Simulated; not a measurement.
Input and command of a plane-wave DFT calculation:

```yaml
crystal:
  lattice:
    - [4.1685895326, 0.0, 0.0]
    - [0.0, 4.1685895326, 0.0]
    - [0.0, 0.0, 3.974325166]
  atoms:
    - { symbol: Cs, position: [0.5, 0.5, 0.5] }
    - { symbol: Au, position: [0.0, 0.0, 0.0] }
basis:
  ecutwfc: 420
kpoints:
  mp_grid: { grid: [8, 8, 8] }
hamiltonian:
  xc: lda
scf:
  occupations: { method: gaussian, width: 0.02 }
output:
  forces: true
  stress: true
  eigenvalues: true
relax:
  adjacent_minimum: "off"
  f_tol: 0.008
  max_steps: 40
  cell: { stress_tol: 0.015, fix: [a, b, gamma] }
```

```bash
dft run input.yaml --threads 1 --pin off --max-ram 2560MiB --backend cpu --events-out ev --progress --plain --runs-dir out
```

Processor: Arm Neoverse V1, 1 thread, on a host shared with other jobs.

Question: How long does it run, and how much memory does it take?

Answer: About 27 s on 1 thread of Arm Neoverse V1, on a shared host, peak memory 0.38 GiB. It solves 18 bands at 75 k points (the mesh reduced by symmetry) with about 1309 plane waves (on the last cell), in 27 SCF iterations over 5 ionic steps.
